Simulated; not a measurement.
A relaxation computed with an electronic-structure code, from input to last step.

```yaml
crystal:
  lattice:
    - [2.7136872025, 0.0, 0.0]
    - [0.0, 2.7136872025, 0.0]
    - [0.0, 0.0, 2.7136872025]
  atoms:
    - { symbol: B, position: [0.0, 0.0, 0.0] }
    - { symbol: Rh, position: [0.5, 0.5, 0.5] }
basis:
  ecutwfc: 420
kpoints:
  mp_grid: { grid: [16, 16, 16] }
hamiltonian:
  xc: pbe
scf:
  occupations: { method: gaussian, width: 0.1 }
output:
  forces: true
  stress: true
  eigenvalues: true
relax:
  adjacent_minimum: "off"
  f_tol: 0.01
  max_steps: 60
  cell: { stress_tol: 0.1 }
```

```bash
dft run input.yaml --threads 1 --pin off --max-ram 1331MiB --backend cpu --events-out ev --progress --plain --runs-dir out
```

Method: DFT PBE, scalar-relativistic, plane waves, PAW.

Of 4 frames 3 are shown, positions in Å and forces in eV/Å; the SCF threshold varies from step to step. Steps run on the plane waves of an earlier cell, with a Pulay correction in the pressure. The basis is chosen afresh for the last frame, the zero of the energies, and at times for earlier ones too; energy and pressure step there, also at an unchanged geometry.

```xyz
2
Lattice="2.7137 0.0000 0.0000 0.0000 2.7137 0.0000 0.0000 0.0000 2.7137" Properties=species:S:1:pos:R:3:forces:R:3 pbc="T T T" step=1 free_energy_over_end_meV_per_atom=0.82 pressure_GPa=-2.75
B     0.0000    0.0000    0.0000    0.0000    0.0000    0.0000
Rh    1.3568    1.3568    1.3568    0.0000    0.0000    0.0000
2
Lattice="2.7033 0.0000 0.0000 0.0000 2.7033 0.0000 0.0000 0.0000 2.7033" Properties=species:S:1:pos:R:3:forces:R:3 pbc="T T T" step=2 free_energy_over_end_meV_per_atom=-0.08 pressure_GPa=0.60
B     0.0000    0.0000    0.0000    0.0000    0.0000    0.0000
Rh    1.3517    1.3517    1.3517    0.0000    0.0000    0.0000
2
Lattice="2.7052 0.0000 0.0000 0.0000 2.7052 0.0000 0.0000 0.0000 2.7052" Properties=species:S:1:pos:R:3:forces:R:3 pbc="T T T" step=4 free_energy_over_end_meV_per_atom=0.00 pressure_GPa=-0.01
B     0.0000    0.0000    0.0000    0.0000    0.0000    0.0000
Rh    1.3526    1.3526    1.3526    0.0000    0.0000    0.0000
```

Timing: the PBE cell relaxation behind this (2 atoms in its input) took 6.3 s of wall time on one thread (processor not recorded). The program was a development build.
